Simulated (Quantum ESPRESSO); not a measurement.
Runs of Quantum ESPRESSO 7.5 on LaP. Symmetry: Fm-3m, No. 225, cubic system. Conventional cell: a = 6.025 Å, b = 6.025 Å, c = 6.025 Å, α = 90.00°, β = 90.00°, γ = 90.00°. La (site symmetry m-3m) has 6 P at 3.01 Å as nearest neighbours. P (site symmetry m-3m) has 6 La at 3.01 Å as nearest neighbours. 

```tsv
task	level	potentials or basis	cell	k mesh	smearing	form of the LDA correlation	iterations	k mesh for the Wannier functions	q mesh	gap on the mesh (eV)	pressure (GPa)
phonons	LDA	GBRV 1.5 LDA	relaxed	8 × 8 × 8	cold 0.272 eV	PZ81	-	-	-	none	0.0
phonons	PBEsol	GBRV 1.5 PBEsol	relaxed	8 × 8 × 8	gaussian 0.272 eV	-	-	-	-	none	0.0
Wannier functions	PBEsol	GBRV 1.5 PBEsol	as given	6 × 6 × 6	fermi-dirac 0.05 eV	-	0	5 × 5 × 5	-	none	-1.6
phonons	LDA	GBRV 1.5 LDA	relaxed	8 × 8 × 8	cold 0.136 eV	PZ81	-	-	-	none	0.0
phonons	LDA	GBRV 1.5 LDA	relaxed	8 × 8 × 8	cold 0.2 eV	PZ81	-	-	-	none	0.0
single point	PBEsol	GBRV 1.5 PBEsol	as given	8 × 8 × 8	fermi-dirac 0.05 eV	-	-	-	-	none	(a)
phonons	PBEsol	GBRV 1.5 PBEsol	relaxed	8 × 8 × 8	cold 0.2 eV	-	-	-	-	none	0.0
phonon dispersion	PBEsol	GBRV 1.5 PBEsol	relaxed	8 × 8 × 8	gaussian 0.2 eV	-	-	-	2 × 2 × 2	none	0.0
```

Alike in all rows: no spin polarisation; cutoff (eV) 612.

**Question.** Fill in the values left out.

**Answer.** (a) -1.7.

A k mesh can miss the band edges, and the runs leave out spin-orbit coupling on La.

A gap of «none» marks a metal or a gap under the smearing width.

Not every run made on this cell is shown here.

Run times: 8 timed runs behind this took 34 s to 22 min of wall time each (median 7.4 min), on 1 to 4 threads or MPI ranks of various AMD EPYC, Arm Neoverse and Intel Xeon processors. Of these: PBEsol single point (2 atoms), 34 s on 2 MPI ranks; LDA phonon run (3 runs), 97 s to 11 min each on 1 to 4 threads or MPI ranks. The times give a sense of scale, and aren't a controlled comparison. The hosts were shared with other jobs, which can slow a run.
